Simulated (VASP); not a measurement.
Crystal: BaFeO3.

```
Ba Fe O
1.0
     4.02000    0.00000    0.00000
     0.00000    4.02000    0.00000
     0.00000    0.00000    4.02000
Ba Fe O
1 1 3
Direct
  0.00000 0.00000 0.00000
  0.50000 0.50000 0.50000
  0.50000 0.00000 0.50000
  0.00000 0.50000 0.50000
  0.50000 0.50000 0.00000
```

* Program: VASP 6.6.1
* Task: single point
* Functional: PBEsol
* Potentials or basis: VASP PAW PBE potentials, release 64 (Ba_sv, Fe, O)
* Cutoff: 520 eV
* k mesh: 7 × 7 × 7
* Occupations: fermi-dirac, width 0.05 eV
* Spin: collinear spin, ferromagnetic start
* Starting moments: [0.0, 3.0, 0.0, 0.0, 0.0] μB

On this cell: pressure -10.6 GPa; largest force zero by symmetry; net moment 3.86 μB per cell; site moments Ba +0.02; Fe +3.12; O +0.18 μB; band gap on the k mesh none (metal or under the smearing width).

The same run follows on a disturbed copy (atoms moved at random, drawn with an rms of 0.05 Å):

```
Ba Fe O
1.0
     4.02000    0.00000    0.00000
     0.00000    4.02000    0.00000
     0.00000    0.00000    4.02000
Ba Fe O
1 1 3
Direct
  0.99813 0.01616 0.99075
  0.50052 0.50305 0.50818
  0.51552 0.99378 0.51546
  0.99902 0.49413 0.50012
  0.50506 0.51190 0.98674
```

Problem. What changes?

Solution. The energy (extrapolated to zero smearing) moves by +10.0 meV/atom; pressure -9.8 GPa; largest force 0.612 eV/Å; net moment 3.85 μB per cell; site moments Ba +0.02; Fe +3.11; O +0.17, +0.18 μB; band gap on the k mesh none (metal or under the smearing width).

Forces in eV/Å, atoms in the order of the input:
```
Ba   0.132 -0.311  0.281
Fe   0.131  0.283  0.216
O   -0.356  0.145 -0.477
O    0.237  0.117 -0.172
O   -0.144 -0.235  0.151
```

Stress tensor (GPa, compression positive):
```
-10.20  -0.06   0.11
 -0.06  -9.94  -0.39
  0.11  -0.39  -9.18
```

Caveats: the PAW data sets were made with another functional, which shifts forces and pressure a little; a cell with one magnetic atom can't hold antiferromagnetic order, which such compounds often take; semilocal functionals often make such compounds metallic where correlation or magnetic order opens a gap, which also shifts bond lengths.

Run times: of two timed runs behind this (PBEsol single point; inputs of 5 atoms), the shorter needed 26 s of wall time and the longer 2.7 min, on 2 MPI ranks of Intel Xeon 6975P-C (Granite Rapids). Launch command: `mpirun -np 2 vasp_std > vasp.out`. The hosts were shared with other jobs.
